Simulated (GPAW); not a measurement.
**Zn2SeS in GPAW: the effect of target pressure**

Crystal: Zn2SeS.

```
Se Zn S
1.0
     3.90929    0.00000    0.00000
     0.00000    3.90929    0.00000
     0.00000    0.00000    5.52212
Se Zn S
1 2 1
Direct
  0.00000 0.00000 0.50000
  0.00000 0.50000 0.23694
  0.50000 0.00000 0.76306
  0.50000 0.50000 0.00000
```

The cell comes from a database or a generator and needn't be the stable form of this composition.

Alike in all runs:

| Quantity | Value |
| --- | --- |
| Program | GPAW 26.7.0 |
| Task | relaxation of cell and atoms |
| Functional | PBEsol |
| Potentials or basis | PAW data sets generated in the run's folder for this functional |
| Cutoff | 600 eV |
| Basis | pw |
| k mesh | 5 × 5 × 4 |
| Occupations | fermi-dirac, width 0.05 eV |
| Spin | no spin polarisation |

Each run relaxes the cell or the atoms first.

```csv
target pressure,target pressure,relaxed volume (Å³/atom),gap on the mesh (eV)
0 GPa,-,?,?
2 GPa,2 GPa,20.20,1.66
5 GPa,5 GPa,19.51,1.79
10 GPa,10 GPa,18.58,1.96
20 GPa,20 GPa,17.25,2.13
30 GPa,30 GPa,16.27,2.09
```

Task: What does the run with target pressure 0 GPa give?

Result: Relaxed volume 20.73 Å³/atom; gap on the mesh 1.56 eV.

Worked out: In Murnaghan's law V^(-B') rises as a straight line in P. The other rows fit best with B' = 4.0, V0 = 20.72 Å³/atom and B0 = 74 GPa, which gives 20.72 Å³/atom at 0 GPa, against the run's 20.73. A parabola through the other rows of the gap on the mesh, of slope 0.0501 eV per GPa there, extrapolates to 1.57 eV, against the run's 1.56.

Caveats: the real-space grid changes only in steps as the cell moves; the volume moved by over 15 % at a fixed basis, so the end points are rough (some runs); an odd mesh through Γ misses points on the zone boundary, where band edges often lie (some runs).

Cost: 6 timed runs behind this (PBEsol cell relaxation; inputs of 4 atoms) took 2.2 to 5.4 min of wall time each (median 4.6 min), on one thread of Arm Neoverse N1. The hosts were shared with other jobs.
